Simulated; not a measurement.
Crystal: MnI2.

```
CELL_PARAMETERS angstrom
4.16000 0.00000 0.00000
-2.08000 3.60267 0.00000
0.00000 0.00000 6.82000
ATOMIC_POSITIONS crystal
I 0.66667 0.33333 0.75000
I 0.33333 0.66667 0.25000
Mn 0.00000 0.00000 0.00000
```

Base run:

* Program: an electronic-structure code
* Functional: r2SCAN
* Potentials or basis: all-electron LAPW, scalar-relativistic
* Cutoff: 190 eV (chosen from the basis error)
* Basis error allowed: 0.002 eV/atom
* k mesh: 7 × 7 × 4
* Occupations: fermi-dirac, width 0.05 eV
* Spin: collinear spin, ferromagnetic start
* Starting moments: [0.0, 0.0, 4.0] μB

Its results: band gap on the k mesh 2.14 eV, indirect (least direct gap 2.29 eV); pressure -0.6 GPa; net moment 5.00 μB per cell; site moments I +0.09; Mn +4.67 μB; largest force 0.361 eV/Å.

**Question.** The run is repeated on the same cell with these changes: functional from r2SCAN to LDA. What comes out?

**Answer.** Band gap on the k mesh 0.89 eV, indirect (least direct gap 1.03 eV); pressure -4.0 GPa; net moment 5.00 μB per cell; site moments I +0.13; Mn +4.53 μB; largest force 0.657 eV/Å.

r2SCAN gives the wider gap, since meta-GGAs in the generalised Kohn-Sham scheme recover part of the derivative discontinuity.

Caveats: spin-orbit coupling is left out, which moves the levels of the heavy elements; the cell's inner coordinates are idealised or old, which leaves forces on the atoms.

Wall times with 3 atoms in the input: LDA band structure, 9.6 s; r2SCAN band structure, 13 s. They ran on 4 threads of Intel Xeon 6975P-C (Granite Rapids). Launch command: `dft run input.yaml --threads 4 --pin off --max-ram 12288MiB --backend cpu --events-out ev --progress --plain --runs-dir out`. This isn't a like-for-like benchmark. The hosts were shared, so the times are rough. The program was a development build.
